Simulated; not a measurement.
TiSi2:

```
Ti Si
1.0
    -1.47287    1.71213    4.21208
     1.47287   -1.71213    4.21208
     1.47287    1.71213   -4.21208
Ti Si
1 2
Direct
  0.00000 0.00000 0.00000
  0.67008 0.67008 0.00000
  0.32992 0.32992 0.00000
```

The cell comes from a database or a generator and needn't be the stable form of this composition.

Base run:

```yaml
Program: an electronic-structure code
Functional: PBEsol
Potentials_or_basis: all-electron LAPW, scalar-relativistic
Cutoff: 202 eV
Density_cutoff: 806 eV
Basis_error_allowed: 0.002 eV/atom
k_mesh: 12 × 12 × 12
Occupations: fermi-dirac, width 0.05 eV
Spin: no spin polarisation
```

Its results: pressure -3.6 GPa; largest force 0.067 eV/Å.

Question: After a change of settings the same cell gave: pressure -2.4 GPa; largest force 0.044 eV/Å. Which change was it?
A. functional from PBEsol to r2SCAN
B. k mesh from 12 × 12 × 12 to 7 × 7 × 7; occupations from fermi-dirac, width 0.05 eV to fermi-dirac, width 0.03 eV
C. basis error allowed from 0.002 eV/atom to 0.001 eV/atom
D. potentials or basis from all-electron LAPW, scalar-relativistic to all-electron PAW datasets made for the crystal

Answer: A.

Not every run made on this cell is shown here.

Time and hardware: 8 timed runs behind this (inputs of 3 atoms) took 2.5 to 28 s of wall time each (median 24 s), on 2 threads of AMD EPYC 9R45 (Zen 5) or Arm Neoverse V2. The hosts were shared with other jobs. The program was a development build.
